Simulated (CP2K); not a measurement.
The system is Cu2O (Cuprite).

```
Cu O
1.0
     4.26000    0.00000    0.00000
     0.00000    4.26000    0.00000
     0.00000    0.00000    4.26000
Cu O
4 2
Direct
  0.75000 0.25000 0.75000
  0.75000 0.75000 0.25000
  0.25000 0.75000 0.75000
  0.25000 0.25000 0.25000
  0.50000 0.50000 0.50000
  0.00000 0.00000 0.00000
```

```yaml
Program: CP2K 2026.2
Task: relaxation of cell and atoms
Functional: revPBE
Potentials_or_basis: POTENTIAL_UZH Cu GTH-PBE-q11, O GTH-PBE-q6; TZVP-MOLOPT-PBE-GTH basis
Density_cutoff: 8163 eV
k_mesh: 6 × 6 × 6
Occupations: fermi-dirac, width 0.05 eV
Spin: no spin polarisation
```

At the start: pressure 7.5 GPa; volume 12.88 Å³/atom.

Q: Where does the relaxation end?

A: Over 6 steps the energy falls by 20.7 meV/atom and the volume is 13.73 Å³/atom (+6.5 %); space group Pn-3m (No. 224, to 0.05 Å).

Step by step:
```
step  energy change (eV)  largest force (eV/Å)  volume (Å³)
   1              0.0000                0.0709        77.31
   2             -0.0209                0.1001        77.78
   3             -0.1077                0.0029        81.77
   4             -0.1238                0.0028        82.20
   5             -0.1239                0.0467        82.36
   6             -0.1239                0.0467        82.36
```

Final structure:
```xyz
6
Lattice="4.3508 0.0000 0.0000 0.0000 4.3508 0.0000 0.0000 0.0000 4.3508" Properties=species:S:1:pos:R:3 pbc="T T T"
Cu    3.2631    1.0877    3.2631
Cu    3.2631    3.2631    1.0877
Cu    1.0877    3.2631    3.2631
Cu    1.0877    1.0877    1.0877
O     2.1754    2.1754    2.1754
O     0.0000    0.0000    0.0000
```

Caveat: the forces don't sum to zero, a sign of grid noise; the potentials were made for another functional, which shifts forces and pressure; the basis of atomic orbitals isn't converged, which shifts pressures, moduli and gaps.

The revPBE cell relaxation behind this (6 atoms in its input) took 16 min of wall time on one thread of Arm Neoverse V2. The command was `OMP_NUM_THREADS=1 cp2k.psmp -i cu2o_vcrelax.inp -o cu2o_vcrelax.out`. The host was shared, so the time is rough.
